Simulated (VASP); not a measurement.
Ta2Se:

```
CELL_PARAMETERS angstrom
3.37500 0.00000 0.00000
0.00000 3.37500 0.00000
0.00000 0.00000 9.83200
ATOMIC_POSITIONS crystal
Ta 0.50000 0.00000 0.75530
Ta 0.00000 0.50000 0.24470
Ta 0.50000 0.00000 0.07760
Ta 0.00000 0.50000 0.92240
Se 0.50000 0.00000 0.36650
Se 0.00000 0.50000 0.63350
```

| Quantity | Value |
| --- | --- |
| Program | VASP 6.6.1 |
| Task | relaxation of cell and atoms |
| Functional | r2SCAN |
| Potentials or basis | VASP PAW PBE potentials, release 64 (Ta_pv, Se) |
| Cutoff | 600 eV |
| k mesh | 7 × 7 × 3 |
| Occupations | gaussian, width 0.1 eV |
| Spin | no spin polarisation |

At the start: pressure 1.3 GPa; volume 18.67 Å³/atom.

**Question.** How do energy, volume and symmetry change on relaxing?

**Answer.** Over 31 steps the energy falls by 8.1 meV/atom and the volume is 19.63 Å³/atom (+5.2 %); space group P4/nmm (No. 129, to 0.05 Å).

Step by step:
| step | energy change (eV) | largest force (eV/Å) | pressure (GPa) | volume (Å³) |
| --- | --- | --- | --- | --- |
| 1 | 0.0000 | 0.1633 | 1.28 | 111.99 |
| 2 | 0.0035 | 0.3028 | -2.20 | 114.42 |
| 3 | -0.0048 | 0.2234 | -0.26 | 113.03 |
| 4 | -0.0101 | 0.1511 | -0.17 | 113.24 |
| 5 | -0.0174 | 0.2345 | 0.03 | 113.69 |
| 6 | -0.0157 | 0.4405 | 0.51 | 114.59 |
| 7 | -0.0192 | 0.3226 | 0.23 | 114.07 |
| 8 | -0.0228 | 0.2987 | 0.11 | 114.35 |
| 9 | -0.0317 | 0.2309 | -0.22 | 115.19 |
| 10 | -0.0417 | 0.0906 | -0.82 | 116.88 |
| 11 | -0.0428 | 0.0474 | -1.08 | 117.69 |
| 12 | -0.0466 | 0.0502 | -0.33 | 117.56 |
| 13 | -0.0472 | 0.0832 | 0.06 | 117.48 |
| 14 | -0.0472 | 0.0876 | 0.11 | 117.48 |
| 15 | -0.0478 | 0.0591 | 0.07 | 117.54 |
| 16 | -0.0482 | 0.0334 | -0.01 | 117.64 |
| 17 | -0.0482 | 0.0298 | -0.01 | 117.64 |
| 18 | -0.0483 | 0.0162 | 0.01 | 117.64 |
| 19 | -0.0483 | 0.0079 | 0.03 | 117.63 |
| 20 | -0.0483 | 0.0049 | 0.04 | 117.63 |
| 21 | -0.0483 | 0.0056 | -0.01 | 117.67 |
| 22 | -0.0483 | 0.0055 | 0.00 | 117.66 |
| 23 | -0.0483 | 0.0055 | -0.01 | 117.67 |
| 24 | -0.0483 | 0.0041 | -0.01 | 117.67 |
| 25 | -0.0483 | 0.0042 | 0.01 | 117.67 |
| 26 | -0.0483 | 0.0042 | 0.01 | 117.68 |
| 27 | -0.0483 | 0.0050 | 0.00 | 117.70 |
| 28 | -0.0483 | 0.0125 | -0.01 | 117.75 |
| 29 | -0.0483 | 0.0110 | 0.00 | 117.76 |
| 30 | -0.0484 | 0.0066 | 0.01 | 117.77 |
| 31 | -0.0484 | 0.0036 | 0.03 | 117.79 |

Final structure:
```
Ta Se
1.0
     3.38008    0.00000    0.00000
     0.00000    3.38008    0.00000
     0.00000    0.00000   10.31010
Ta Se
4 2
Direct
  0.50000 0.00000 0.76838
  0.00000 0.50000 0.23162
  0.50000 0.00000 0.07368
  0.00000 0.50000 0.92632
  0.50000 0.00000 0.35035
  0.00000 0.50000 0.64965
```

Caveat: the PAW data sets were made with another functional, which shifts forces and pressure a little.

Cost: the r2SCAN cell relaxation behind this (6 atoms in its input) took 63 min (wall time) on one MPI rank of Intel Xeon Platinum 8488C (Sapphire Rapids). Command: `mpirun -np 1 vasp_std > vasp.out`. The host was shared, so the time is rough.
